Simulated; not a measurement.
**Pb: the effect of functional**

The system is Pb.

```xyz
2
Lattice="0.0000 3.3688 3.3688 3.3688 0.0000 3.3688 3.3688 3.3688 0.0000" Properties=species:S:1:pos:R:3 pbc="T T T"
Pb    1.6844    1.6844    1.6844
Pb    0.0000    0.0000    0.0000
```

This isn't the form of Pb at room conditions, which is fcc.

The cell isn't the ideal one: volume scaled by 0.94.

Alike in all runs:

- Program: an electronic-structure code
- Task: single point
- Potentials or basis: all-electron LAPW, scalar-relativistic
- Cutoff: 243 eV (chosen from the basis error)
- Basis error allowed: 0.001 eV/atom
- k mesh: 7 × 7 × 7
- Occupations: fermi-dirac, width 0.05 eV
- Spin: no spin polarisation

Problem. One run gave: pressure 2.8 GPa. Which functional did it use?
A. PBEsol
B. LDA
C. r2SCAN

Solution. A.

```tsv
functional	pressure (GPa)
LDA	1.5
PBEsol	2.8
r2SCAN	3.6
```

Cost: 3 timed runs behind this (inputs of 2 atoms) needed 29 to 68 s of wall time each, on one thread of Intel Xeon at 2.5 GHz (Skylake/Cascade Lake). The hosts were shared, so the times are rough. The program was a development build.
